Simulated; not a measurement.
TaS2 (R3m): electronic heat capacity and spin susceptibility from the density of states

The calculation used an electronic-structure code, DFT PBE+D3(BJ), scalar-relativistic, plane waves, PAW.

Plane waves to 420 eV, a k mesh through Γ of 12×12×12 on the computed 6-atom cell and Gaussian smearing (0.10 eV); no spin polarisation.

Relaxed cell: R3m, a = 3.316 Å, b = 3.316 Å, c = 34.900 Å, α = 90.00°, β = 90.00°, γ = 120.00°, 6 atoms in the primitive cell. This form isn't the usual stable structure of the compound.

The density of states at the Fermi level is 3.056 states/eV in the cell of 6 atoms (2 formula units; both spins, tetrahedra on a 18×18×18 mesh).

Q: What Sommerfeld coefficient and Pauli susceptibility does this give?

A: Per formula unit N(E_F) = 1.528 states/eV. γ = (π²/3) k_B² N(E_F) N_A = 2.357 mJ/(mol K²) per state/eV, so γ = 3.6 mJ/(mol K²), a mole of formula units. χ_P = μ_B² N(E_F) N_A = 3.23×10⁻⁵ emu/mol per state/eV gives 4.9×10⁻⁵ emu/mol. This is the bare band result: a measured γ of the same phase is as a rule larger by a factor 1 + λ from phonons and spin fluctuations, the spin part of χ is larger by the Stoner factor, and a measured χ also holds orbital and core terms. N(E_F) at one energy is sensitive to the mesh where the density of states has sharp peaks.

Spin-orbit coupling is left out, which matters for the bands of heavy elements.

A ferromagnetic start lost its moments in a first run, so spin was left out; other magnetic orders weren't tried.

Cost: 1 run of about 6.1 core-minutes, on Arm Neoverse V1 (shared hosts).